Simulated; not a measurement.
Al2O3:

```
Al O
1.0
     4.43348   -2.86990    0.00000
     4.43348    2.86990    0.00000
    -2.18855    0.00000    4.65786
Al O
4 6
Cartesian
  6.4838 0.5316 1.9514
  0.1946 -0.5316 2.7064
  5.3895 -0.5316 4.2804
  1.2889 0.5316 0.3775
  1.7649 -0.6086 1.6533
  3.8863 -2.6251 1.1645
  6.0078 -0.6086 0.6756
  4.9135 0.6086 3.0045
  2.7921 2.6251 3.4934
  0.6706 0.6086 3.9822
```

The cell comes from a database or a generator and needn't be the stable form of this composition.

Program: an electronic-structure code. Alike in all runs: potentials or basis built-in PAW; no spin polarisation; cell as given; smearing fermi-dirac 0.05 eV.

Task: Order these runs on this cell by their pressure, lowest first.
A. level r2SCAN; k mesh 6 × 6 × 6; cutoff (eV) 500; points for each segment of the path 10; mesh quality not flagged
B. level PBE; k mesh 3 × 3 × 3; cutoff (eV) 420; mesh quality coarse
C. level PBE; k mesh 6 × 6 × 6; cutoff (eV) 250; mesh quality not flagged
D. level LDA; k mesh 6 × 6 × 6; cutoff (eV) 420; points for each segment of the path 10; mesh quality not flagged

Result: D (-7.3 GPa), A (-4.6 GPa), B (0.7 GPa), C (3.9 GPa).

Caveats: some runs use coarse meshes; the PAW data sets come from PBE, with cores solved anew for the run's functional, which leaves a small shift of forces and pressure (some runs); the pressure holds a Pulay correction of +69.0 GPa for the finite cutoff (some runs); the cutoff lies under the one recommended for these potentials (some runs).

Wall-clock times with 10 atoms in the input: PBE single point (2 runs), 0.96 to 2.4 s each; LDA band structure, 16 s; r2SCAN band structure, 26 s. They ran on 4 threads of Arm Neoverse V1. Launch command: `dft run input.yaml --threads 4 --pin off --max-ram 11264MiB --backend cpu --events-out ev --progress --plain --runs-dir out`. Each time covers all that its run computed. The hosts were shared with other jobs. The program was a development build.
